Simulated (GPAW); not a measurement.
Os:

```xyz
2
Lattice="2.7341 0.0000 0.0000 -1.3671 2.3678 0.0000 0.0000 0.0000 4.3197" Properties=species:S:1:pos:R:3 pbc="T T T"
Os    1.3671    0.7893    3.2398
Os    0.0000    1.5785    1.0799
```

| Quantity | Value |
| --- | --- |
| Program | GPAW 26.7.0 |
| Task | relaxation of cell and atoms |
| Functional | BLYP |
| Potentials or basis | PAW data sets generated in the run's folder for this functional |
| Cutoff | 600 eV |
| Basis | pw |
| k mesh | 8 × 8 × 5 |
| Occupations | fermi-dirac, width 0.05 eV |
| Spin | no spin polarisation |

At the start: pressure 20.8 GPa; volume 13.98 Å³/atom.

**Question.** How do energy, volume and symmetry change on relaxing?

**Answer.** Over 6 steps the energy falls by 46.9 meV/atom and the volume is 14.74 Å³/atom (+5.4 %); space group P6_3/mmc (No. 194, to 0.05 Å).

The path:
| step | energy change (eV) | largest force (eV/Å) | pressure (GPa) | volume (Å³) |
| --- | --- | --- | --- | --- |
| 1 | 0.0000 | 0.0000 | 20.82 | 27.96 |
| 2 | -0.0874 | 0.0000 | 4.92 | 29.08 |
| 3 | -0.0937 | 0.0000 | 0.34 | 29.45 |
| 4 | -0.0938 | 0.0000 | -0.03 | 29.48 |
| 5 | -0.0939 | 0.0000 | -0.10 | 29.49 |
| 6 | -0.0939 | 0.0000 | -0.04 | 29.48 |

Final structure:
```
CELL_PARAMETERS angstrom
2.78560 0.00000 0.00000
-1.39280 2.41240 0.00000
0.00000 0.00000 4.38728
ATOMIC_POSITIONS crystal
Os 0.66667 0.33333 0.75000
Os 0.33333 0.66667 0.25000
```

Caveat: the real-space grid changes only in steps as the cell moves.

Time and hardware: the BLYP cell relaxation behind this (2 atoms in its input) took 72 s (wall time) on one thread of Arm Neoverse V2. The host was shared, so the time is rough.
